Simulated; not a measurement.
Lattice vibrations of LiB at Γ at 5 GPa

Method: DFT PBEsol, scalar-relativistic, plane waves, PAW. Cutoff 420 eV, 12×12×14 k-points (Γ-centred), Fermi-Dirac smearing of 0.15 eV. No spin polarisation. Phonons by linear response, acoustic sum rule imposed.

The cell, relaxed at 5 GPa:
```xyz
4
Lattice="3.8616 0.0000 0.0000 -1.9308 3.3442 0.0000 0.0000 0.0000 3.0745" Properties=species:S:1:pos:R:3 pbc="T T T"
Li    0.0000    2.2295    0.7686
Li    1.9308    1.1147    2.3058
B     0.0000    0.0000    0.7686
B     0.0000    0.0000    2.3058
```

In a metal, frequencies and elastic constants depend on the k mesh and the smearing, soft modes and shear constants most. Other phases may be more stable at this pressure.

Problem. Is this structure stable against zone-centre distortions?

Solution. No: 1 of the 9 optical modes are imaginary.

Problem. List the optical modes at Γ (i marks imaginary ones).

Solution.
```tsv
frequency (cm⁻¹)	degeneracy
114i	1
276	1
351	2
465	2
593	2
1468	1
```

Cost: 1 run of about 0.56 core-minutes, on Intel Xeon Platinum 8488C (Sapphire Rapids) (shared hosts).